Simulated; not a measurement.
**SrTl: changes ranked by their effect on the pressure**

```
CELL_PARAMETERS angstrom
4.03200 0.00000 0.00000
0.00000 4.03200 0.00000
0.00000 0.00000 4.03200
ATOMIC_POSITIONS crystal
Sr 0.00000 0.00000 0.00000
Tl 0.50000 0.50000 0.50000
```

Atoms are numbered in the order listed.

The cell is COD entry 1540774, as deposited and not checked against the literature; nothing was relaxed. It is an old determination, and later ones may differ.

All numbers below come from an electronic-structure code, DFT, PBE, all-electron LAPW, scalar-relativistic.

The runs use a Γ-centred 8×8×8 k mesh, Fermi–Dirac smearing of 0.05 eV, basis error target 0.5 meV/atom, no spin polarisation.

Spin–orbit coupling is off unless a change turns it on.

In this reference run the pressure is 1.7 GPa (positive in compression). Each change below is made alone, on the same k mesh, with fractional coordinates held unless an atom is moved; x, y and z are the Cartesian axes.

Question: Order the changes by the shift of the pressure, most negative first.
A. functional lda
B. volume scaled by 0.98
C. z strained by +2 % at fixed volume
D. functional pbesol
E. functional r2scan
F. spin-orbit coupling on

Answer: A (-3.5 GPa), D (-2.0 GPa), E (-1.0 GPa), F (-0.4 GPa), C (0.0 GPa), B (+0.7 GPa).

Time and hardware: 7 timed runs behind this (inputs of 2 atoms) took 17 s to 3.4 min of wall time each (median 24 s), on one thread of Arm Neoverse V1 or Intel Xeon Platinum 8175M (Skylake/Cascade Lake). The hosts were shared, so the times are rough. The program was a development build.
